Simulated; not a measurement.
The system is TiWC2.

```
CELL_PARAMETERS angstrom
1.53442 0.88590 5.05550
-1.53442 0.88590 5.05550
0.00000 -1.77180 5.05550
ATOMIC_POSITIONS crystal
W 0.00000 0.00000 0.00000
Ti 0.50000 0.50000 0.50000
C 0.75063 0.75063 0.75063
C 0.24937 0.24937 0.24937
```

The cell comes from a database or a generator and needn't be the stable form of this composition.

Base run:

| Item | Value |
| --- | --- |
| Program | unnamed code |
| Functional | PBEsol |
| Potentials or basis | all-electron LAPW, scalar-relativistic |
| Cutoff | 312 eV (chosen from the basis error) |
| Basis error allowed | 0.002 eV/atom |
| k mesh | 10 × 10 × 10 |
| Occupations | fermi-dirac, width 0.05 eV |
| Spin | no spin polarisation |
| Hubbard terms | Ti d U = 4 eV, W d U = 4 eV |

Its results: band gap on the k mesh none (metal or under the smearing width); pressure -5.9 GPa; largest force 0.009 eV/Å.

Question: The run is repeated on the same cell with these changes: hubbard terms from Ti d U = 4 eV, W d U = 4 eV to Ti d U = 6 eV, W d U = 6 eV. What comes out?

Answer: Band gap on the k mesh none (metal or under the smearing width); pressure -3.7 GPa; largest force 0.046 eV/Å.

Caveats: U is the effective U less J, on atomic orbitals that reach past the spheres; U without spin polarisation on a metal has little footing; the U is typed as a test and isn't derived for this compound.

Time and hardware: of two timed runs behind this (inputs of 4 atoms), the shorter took 53 s of wall time and the longer 55 s, on 2 threads of Arm Neoverse V2. Launch command: `dft run input.yaml --threads 2 --pin off --max-ram 8192MiB --backend cpu --events-out ev --progress --plain --runs-dir out`. The hosts were shared with other jobs. The program was a development build.
